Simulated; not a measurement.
**CdCu2GeSe4 under changes of volume**

One of the cells (22.826 Å³/atom); the others are scaled copies at fixed shape and fractional positions:

```
Cd Se Ge Cu
1.0
    -2.87410    2.87410    5.52665
     2.87410   -2.87410    5.52665
     2.87410    2.87410   -5.52665
Cd Se Ge Cu
1 4 1 2
Direct
  0.00000 0.00000 0.00000
  0.13680 0.59580 0.00000
  0.86320 0.86320 0.45900
  0.59580 0.13680 0.00000
  0.40420 0.40420 0.54100
  0.50000 0.50000 0.00000
  0.75000 0.25000 0.50000
  0.25000 0.75000 0.50000
```

| Quantity | Value |
| --- | --- |
| Program | unnamed code |
| Functional | PBEsol |
| Potentials or basis | built-in PAW |
| Cutoff | 420 eV (not typed: the program's choice for these potentials) |
| k mesh | 7 × 7 × 7 |
| Occupations | fermi-dirac, width 0.05 eV |
| Spin | no spin polarisation |

```tsv
volume (Å³/atom)	energy over the lowest point (meV/atom)	pressure (GPa)	largest force (eV/Å)
21.457	15.89	4.3	0.636
21.913	6.11	2.6	0.578
22.370	0.99	1.0	0.524
22.826	0.00	-0.3	0.473
23.283	?	?	?
23.739	8.69	-2.6	0.381
24.196	17.60	-3.6	0.339
```

Q: What does the run at 23.283 Å³/atom give?

A: Energy over the lowest point 2.70 meV/atom; pressure -1.5 GPa; largest force 0.425 eV/Å.

Worked out: A Birch-Murnaghan fit of order 3 (a polynomial in V^(-2/3)) to the other rows has its minimum at 22.71 Å³/atom with B0 = V·E''(V) = 66 GPa and B' = 4.8 at fixed shape and positions, which overstates the stiffness. It gives 2.71 meV/atom at 23.283 Å³/atom, against the run's 2.70, and -dE/dV = -1.5 GPa, against -1.5.

Energies are extrapolated to zero smearing.

Caveats: the run has no spin polarisation; the PAW data sets come from PBE, with cores solved anew for the run's functional, which leaves a small shift of forces and pressure.

Time and hardware: 7 timed runs behind this (PBEsol single point; inputs of 8 atoms) needed 14 to 21 s of wall time each (median 16 s), on 4 threads of Arm Neoverse V2. Launch command: `dft run input.yaml --threads 4 --pin off --max-ram 11264MiB --backend cpu --events-out ev --progress --plain --runs-dir out`. The hosts were shared with other jobs. The program was a development build.
